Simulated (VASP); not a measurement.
Write the native input for VASP 6.6.1 that does the following.

```
Task                   : single point
Functional             : PBE
Potentials or basis    : VASP PAW PBE potentials, release 64 (Pt, Fe)
Cutoff                 : 520 eV
k mesh                 : 7 × 7 × 7
Occupations            : fermi-dirac, width 0.05 eV
Spin                   : collinear spin, ferromagnetic start
Starting moments       : [0.0, 0.0, 0.0, 4.5] μB
Further INCAR settings : ALGO = Fast; EDIFF = 1e-07
```

The structure of FePt3 (Isoferroplatinum) lies in POSCAR:

```
FePt3
1.0
    3.8640000000      0.0000000000      0.0000000000
    0.0000000000      3.8640000000      0.0000000000
    0.0000000000      0.0000000000      3.8640000000
Pt Fe
3 1
Direct
    0.5000000000      0.5000000000      0.0000000000
    0.5000000000      0.0000000000      0.5000000000
    0.0000000000      0.5000000000      0.5000000000
    0.0000000000      0.0000000000      0.0000000000
```

These files were run (other wordings do the same):

INCAR

```
ALGO = Fast
EDIFF = 1E-7
ENCUT = 520
GGA = PE
ISIF = 2
ISMEAR = -1
ISPIN = 2
LASPH = True
LCHARG = False
LMAXMIX = 4
LORBIT = 11
LREAL = False
LWAVE = False
MAGMOM = 0 0 0 4.5
NELM = 150
PREC = Accurate
SIGMA = 0.05
```

KPOINTS

```
k-points
0
Gamma
  7 7 7
```

Potentials or basis: VASP PAW PBE potentials, release 64 (Pt, Fe).

Run with:

```console
$ cat potpaw_PBE.64/Pt/POTCAR potpaw_PBE.64/Fe/POTCAR > POTCAR
$ mpirun -np 1 vasp_std > vasp.out
```

Results of the run:

| Quantity | Value |
| --- | --- |
| Pressure | 8.7 GPa |
| Band gap on the k mesh | none (metal or under the smearing width) |
| Net moment | 4.25 μB per cell |
| Site moments | Pt +0.34; Fe +3.19 μB |
| Valence electrons inside the program's atomic spheres | Pt 9.39; Fe 6.88 |

It took 3.1 min on 1 thread of Intel(R) Xeon(R) Platinum 8175M CPU @ 2.50GHz (Skylake/Cascade Lake) (shared host), peak memory 0.21 GiB.
